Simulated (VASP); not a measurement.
**HgS: single point with PBE0(alpha)**

The system is HgS.

```
Hg S
1.0
     0.00000    2.92585    2.92585
     2.92585    0.00000    2.92585
     2.92585    2.92585    0.00000
Hg S
1 1
Direct
  0.00000 0.00000 0.00000
  0.75000 0.75000 0.75000
```

Measurements of this composition are mostly on another form, of space group No. 152.

- Program: VASP 6.6.1
- Task: single point
- Functional: PBE0(alpha)
- Potentials or basis: VASP PAW PBE potentials, release 64 (Hg, S)
- Cutoff: 520 eV
- k mesh: 4 × 4 × 4
- Occupations: fermi-dirac, width 0.05 eV
- Spin: no spin polarisation
- Share of exact exchange: 0.1
- Grid for exact exchange (PRECFOCK): Fast
- Exchange at q = 0: truncated
- Further INCAR settings: ALGO = Normal; EDIFF = 1e-06; NBANDS = 16

```yaml
Pressure: 4.0 GPa
Band_gap_on_the_k_mesh: none (metal or under the smearing width)
```

Levels at points of the mesh, in eV from the Fermi level:
```csv
k point,band 6,band 7,band 8,band 9,band 10,band 11,band 12,band 13
"(0.00, 0.00, 0.00)",-6.72,-0.18,-0.04,-0.04,-0.04,6.61,6.61,6.61
"(0.50, 0.00, 0.00)",-6.29,-5.83,-1.13,-1.13,2.14,7.36,7.36,7.58
"(0.50, 0.50, 0.00)",-6.27,-5.18,-2.55,-2.55,3.80,3.90,9.21,11.01
```

It took 110 s on 1 thread of AMD EPYC 9R45 96-Core Processor (Zen 5), with other jobs on the host, peak memory 0.15 GiB.

Caveat: the k mesh is coarse (spacing up to 0.46 Å⁻¹), so the values aren't converged, least of all with exact exchange; the PAW data sets were made with another functional, which shifts forces and pressure a little. Spin-orbit coupling is left out, which matters for the levels of Hg.
